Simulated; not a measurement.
**BiPt under changes of volume**

One of the cells (22.131 Å³/atom); the others are scaled copies at fixed shape and fractional positions:

```
Bi Pt
1.0
     4.31500    0.00000    0.00000
    -2.15750    3.73690    0.00000
     0.00000    0.00000    5.49000
Bi Pt
2 2
Direct
  0.66667 0.33333 0.75000
  0.33333 0.66667 0.25000
  0.00000 0.00000 0.50000
  0.00000 0.00000 0.00000
```

| Item | Value |
| --- | --- |
| Program | unnamed code |
| Functional | PBE |
| Potentials or basis | built-in PAW |
| Cutoff | 420 eV (not typed: the program's choice for these potentials) |
| k mesh | 7 × 7 × 5 |
| Occupations | fermi-dirac, width 0.05 eV |
| Spin | no spin polarisation |

```csv
volume (Å³/atom),energy over the lowest point (meV/atom),pressure (GPa)
20.803,145.67,18.9
21.246,99.03,14.9
21.689,62.70,11.4
22.131,35.58,8.3
22.574,?,?
23.016,5.07,3.0
23.459,0.00,0.8
```

Task: What does the run at 22.574 Å³/atom give?

Result: Energy over the lowest point 16.66 meV/atom; pressure 5.5 GPa.

Worked out: A Birch-Murnaghan fit of order 3 (a polynomial in V^(-2/3)) to the other rows has its minimum at 23.61 Å³/atom, just outside them, with B0 = V·E''(V) = 109 GPa and B' = 4.9 at fixed shape and positions, which overstates the stiffness. It gives 16.65 meV/atom at 22.574 Å³/atom, against the run's 16.66, and -dE/dV = 5.5 GPa, against 5.5.

Energies are extrapolated to zero smearing.

Timing: 7 timed runs behind this (PBE single point; inputs of 4 atoms) took 1.7 to 2.4 s of wall time each (median 2 s), on 2 threads of AMD EPYC 7B13 (Zen 3). Launch command: `dft run input.yaml --threads 2 --pin off --max-ram 5120MiB --backend cpu --events-out ev --progress --plain --runs-dir out`. The hosts were shared, and the program was a development build.
